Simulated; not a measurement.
**Stress against strain in LiF**

```
CELL_PARAMETERS angstrom
0.00000 2.01400 2.01400
2.01400 0.00000 2.01400
2.01400 2.01400 0.00000
ATOMIC_POSITIONS crystal
Li 0.00000 0.00000 0.00000
F 0.50000 0.50000 0.50000
```

Atom numbers follow the list: Li1, F2.

The cell comes from COD entry 1010990, which wasn't checked; take it as a given geometry.

All numbers below come from DFT, LDA, all-electron LAPW, scalar-relativistic.

Sampling and basis: a Γ-centred 10×10×10 k mesh, Fermi–Dirac smearing of 0.03 eV, basis error target 1 meV/atom, no spin polarisation.

The strain is applied along the Cartesian axes of the cell as listed (the other components stay zero). Fractional coordinates are held (clamped ions).

σ is the change of stress from the unstrained cell, whose pressure is -6.39 GPa (positive in compression); in σ tension is positive, so slopes are stress–strain coefficients at that pressure.

Only quantities that a quadratic follows smoothly over the whole series are listed; rougher ones are left out.

```
    εzz  σzz (GPa)  σxx (GPa)
-0.0300      -3.65      -1.24
-0.0200      -2.26      -0.80
-0.0100      -1.05      -0.39
 0.0000       0.00       0.00
 0.0200       1.69       0.73
 0.0300       2.35       1.07
```

(1) Fit the series and read off the stiffness at zero strain.

(2) One run, at εzz = 0.0100, is withheld. Predict its row.

## Answers

(1) Least-squares fits y = p0 + p1 x + p2 x² to the rows give σzz (GPa): p1 = 99.6, p2 = -730; σxx (GPa): p1 = 38.4, p2 = -97. So C11 = 100 GPa and C12 = 38 GPa, which gives B = (C11 + 2 C12)/3 = 59 GPa.

(2) The fits give 0.93, 0.38; the run gave 0.91, 0.37.

Run times: 7 timed runs behind this (inputs of 2 atoms) took 5.3 to 5.7 s of wall time each (median 5.5 s), on one thread of Arm Neoverse V2. Launch command: `dft run input.yaml --threads 1 --pin off --max-ram 3072MiB --backend cpu --events-out ev --progress --plain --runs-dir out`. The hosts were shared, so the times are rough. The program was a development build.
